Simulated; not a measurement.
The elements of this relaxed trial crystal are hidden behind letters.

```
lattice vectors (Å)
   0.0000    3.3949    3.3949
   3.3949    0.0000    3.3949
   3.3949    3.3949    0.0000
fractional positions
X 0.5000 0.5000 0.5000
X 0.7500 0.7500 0.7500
Z 0.2500 0.2500 0.2500
Z 0.0000 0.0000 0.0000
```

Level of theory: DFT PBE, scalar-relativistic, plane waves, PAW. The final run on the 4-atom cell used 420 eV, a Γ-centred 12×12×12 mesh, 0.10 eV smearing and no spin polarisation.

```
Space group                                 : Fd-3m (No. 227)
Conventional cell                           : a = 6.790 Å
Volume per atom                             : 19.56 Å³
Density                                     : 3.05 g/cm³
Energy over the elements                    : −0.06 eV/atom
Gap on the 12×12×12 mesh of the 4-atom cell : 0 eV (a metal)
```

Energies are uncorrected and count from the elements' standard states at the same level.

Q: X is a d-block element of period 4 and Z is a p-block element of period 3. Which elements are they?

A: X = Sc, Z = Al, so the formula is ScAl, here in the NaTl (B32) type. Density times volume gives a mean mass of 3.05 × 19.56/1.6605 = 35.9 u per atom, and this set has 36.0 u. Among the elements that the hints allow, noble gases aside, only these give it. Sc has 4 Al at 2.94 Å, 4 Sc at 2.94 Å and 6 Al at 3.39 Å; Al has 4 Al at 2.94 Å, 4 Sc at 2.94 Å and 6 Sc at 3.39 Å.

The cell is a metal run without spin; a magnetic state may lie lower. Symmetry constrained the relaxation, so the result can be a saddle point. Another cell of ScAl relaxed alike, in Pm-3m (a Materials Project cell), lies 0.39 eV/atom lower, so this cell isn't the stable form at this level.

Wall time of the runs, where recorded: PBE single point (2 runs, 4 atoms), 1.2 to 3.6 s each; PBE cell relaxation (3 runs, 2 to 4 atoms), 6.4 to 13 s each. They ran on one thread of Arm Neoverse V2. Launch command: `dft run input.yaml --threads 1 --pin off --max-ram 2560MiB --backend cpu --events-out ev --progress --plain --runs-dir out`. The times give a sense of scale, and aren't a controlled comparison. The hosts were shared, so the times are rough. The program was a development build.
